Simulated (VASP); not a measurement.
# CoO: energy and pressure at two fixed cells

CoO, R3m (no. 160), 2 atoms in the cell. PBE+rVV10L; PAW potentials Co, O (PBE set).

The cell is changed on purpose: last atom moved by 0.05 Å along a1+a2+a3.

Second cell: the displaced cell, volume scaled by 1.03.

## Input

INCAR:
```
SYSTEM = CoO
ADDGRID = .TRUE.
ALGO = Normal
BPARAM = 10
CPARAM = 0.0093
EDIFF = 1E-7
ENCUT = 1200
GGA = PE
GGA_COMPAT = .FALSE.
ISIF = 2
ISMEAR = 0
ISPIN = 2
IVDW_NL = 2
KPAR = 4
LASPH = .TRUE.
LCHARG = .FALSE.
LMAXMIX = 4
LORBIT = 11
LREAL = .FALSE.
LUSE_VDW = .TRUE.
LWAVE = .FALSE.
MAGMOM = 2 0
NBANDS = 18
NELM = 150
PREC = Accurate
SIGMA = 0.02
```

KPOINTS:
```
Automatic mesh
0
Gamma
  12 12 12
  0 0 0
```

POSCAR.step1:
```
CoO
1.0
    0.0000000000      2.1526053330      2.1526053330
    2.1526053330      0.0000000000      2.1526053330
    2.1526053330      2.1526053330      0.0000000000
Co O
1 1
Direct
    0.0000000000      0.0000000000      0.0000000000
    0.5067716400      0.5067716400      0.5067716400
```

POSCAR.step2:
```
CoO
1.0
    0.0000000000      2.1315000000      2.1315000000
    2.1315000000      0.0000000000      2.1315000000
    2.1315000000      2.1315000000      0.0000000000
Co O
1 1
Direct
    0.0000000000      0.0000000000      0.0000000000
    0.5067716400      0.5067716400      0.5067716400
```

Commands (each step's output is kept before the next begins):
```
cat potpaw_PBE.64/Co/POTCAR potpaw_PBE.64/O/POTCAR > POTCAR
cp POSCAR.step1 POSCAR
mpirun -np 4 vasp_std > vasp.out
rm WAVECAR CHG
cp POSCAR.step2 POSCAR
mpirun -np 4 vasp_std > vasp.out
```

## Result

- Energy of the cell in POSCAR.step1 less that of the cell in POSCAR.step2 (eV/atom): 0.0119
- Pressure on the cell in POSCAR.step2 (GPa): -4.2
- Gap of the cell in POSCAR.step2 on the mesh (eV): 0.00
- Moment (μB/cell): 2.95

POSCAR.step1 is the displaced cell, volume scaled by 1.03; POSCAR.step2 is the given cell with its last atom moved by 0.05 A along a1+a2+a3, and the other values belong to it.

Limits: Only one ferromagnetic start was run, so another order may lie lower, and runs that end with different moments don't compare functionals or settings alone; semilocal functionals, and a ferromagnetic order set by the start, often leave transition-metal compounds without the gap that they have; one atom is displaced by 0.05 Å on purpose; pressure, forces and gap belong to that cell (POSCAR.step2), and the energy difference is that of POSCAR.step1 less this one.

VASP 6.6.1 took 1238 s on 4 cores (AMD EPYC 7571), a shared host.
